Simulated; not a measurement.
## Structure search for LuH₃

Computed with DFT PBE, scalar-relativistic, plane waves, PAW. All cells share a 420 eV cutoff and Γ-centred k meshes spaced at most about 0.3 Å⁻¹ (about 0.25 or finer for metals, 2π included). No spin polarisation.

The zero of energy is the elements' standard structures at the same level (H₂ as a molecule); no fitted shifts are applied.

All energies are static (0 K, no zero-point motion). The comparison covers the computed candidates alone. Kohn–Sham gaps at this level usually fall short of measured ones. The zero gap of Pm-3m at 8.3 Å³/atom may come from the functional, which often closes small gaps. With hydrogen, zero-point motion can shift formation energies by some tens of meV/atom.

Invented guesses and database cells were relaxed alike, and ends that match in structure were merged. ΔE counts from the first row. Coordination counts H atoms around Lu (those within 1.25 times the shortest such distance or 1.15 times the sum of covalent radii). The ends were matched against large subsets of the Crystallography Open Database and the Materials Project, so a missing match doesn't prove that a structure is unreported.

```
#                              reached from           type and space group  atoms  Å³/atom  coordination  ΔE (meV/atom)  gap on mesh (eV)       in databases
1                  a Materials Project cell                P-3c1 (No. 165)     24      8.7         Lu 11              0              0.01  Materials Project
2  SnPd3 type (P4/mmm), changed on relaxing  Cu3Au (L1_2), Pm-3m (No. 221)      4      8.3         Lu 12            214              0.00           no match
3                               random cell          ReO3, Pm-3m (No. 221)      4     17.5          Lu 6            367              2.69           no match
```

The lowest: Space group P-3c1 (No. 165), trigonal, a = 6.127 Å, c = 6.407 Å. Lu has 9 H at 2.07–2.25 Å and 2 H at 2.44 Å; around H on a site of symmetry 1 lie 1 H at 2.07 Å, 3 Lu at 2.18–2.25 Å, 6 H at 2.27–2.37 Å, 1 Lu at 2.44 Å and 1 H at 2.59 Å; H on a site of symmetry 32 has 3 Lu at 2.07 Å and 6 H at 2.31 Å; H on a site of symmetry 3 is surrounded by 3 Lu at 2.07 Å, 6 H at 2.27–2.37 Å and 3 H at 2.59 Å. Its energy over the elements is −0.57 eV/atom. A negative formation energy is needed for stability but isn't enough: competing phases decide. Materials Project cells can be hypothetical, and an observed structure of this formula, if there is one, may be missing.

```cif
data_structure
_symmetry_space_group_name_H-M 'P 1'
_symmetry_Int_Tables_number 1
_cell_length_a 6.1266
_cell_length_b 6.1266
_cell_length_c 6.4074
_cell_angle_alpha 90.000
_cell_angle_beta 90.000
_cell_angle_gamma 120.000
_cell_volume 208.29
loop_
_atom_site_label
_atom_site_type_symbol
_atom_site_fract_x
_atom_site_fract_y
_atom_site_fract_z
_atom_site_occupancy
Lu1 Lu 0.66257 0.00000 0.25000 1
Lu2 Lu 0.33743 0.33743 0.25000 1
Lu3 Lu 0.00000 0.66257 0.25000 1
Lu4 Lu 0.66257 0.66257 0.75000 1
Lu5 Lu 0.00000 0.33743 0.75000 1
Lu6 Lu 0.33743 0.00000 0.75000 1
H1 H 0.32093 0.96797 0.40950 1
H2 H 0.64704 0.67907 0.40950 1
H3 H 0.03203 0.35296 0.40950 1
H4 H 0.32093 0.35296 0.90950 1
H5 H 0.03203 0.67907 0.90950 1
H6 H 0.64704 0.96797 0.90950 1
H7 H 0.67907 0.03203 0.59050 1
H8 H 0.35296 0.32093 0.59050 1
H9 H 0.96797 0.64704 0.59050 1
H10 H 0.67907 0.64704 0.09050 1
H11 H 0.96797 0.32093 0.09050 1
H12 H 0.35296 0.03203 0.09050 1
H13 H 0.00000 0.00000 0.25000 1
H14 H 0.00000 0.00000 0.75000 1
H15 H 0.66667 0.33333 0.31351 1
H16 H 0.66667 0.33333 0.81351 1
H17 H 0.33333 0.66667 0.68649 1
H18 H 0.33333 0.66667 0.18649 1
```

The second: Space group Pm-3m (No. 221), cubic, a = 3.220 Å. Around Lu lie 12 H at 2.28 Å; H is surrounded by 4 Lu at 2.28 Å and 8 H at 2.28 Å. Counting H atoms around Lu, the first has Lu 11 and the second has Lu 12. Cells relaxed within their symmetry can be saddle points.

```
Lu H
1.0
     3.22025    0.00000    0.00000
     0.00000    3.22025    0.00000
     0.00000    0.00000    3.22025
Lu H
1 3
Direct
  0.00000 0.00000 0.00000
  0.00000 0.50000 0.50000
  0.50000 0.00000 0.50000
  0.50000 0.50000 0.00000
```

Some candidate types were left out of the draw beforehand, so a known form may be missing.
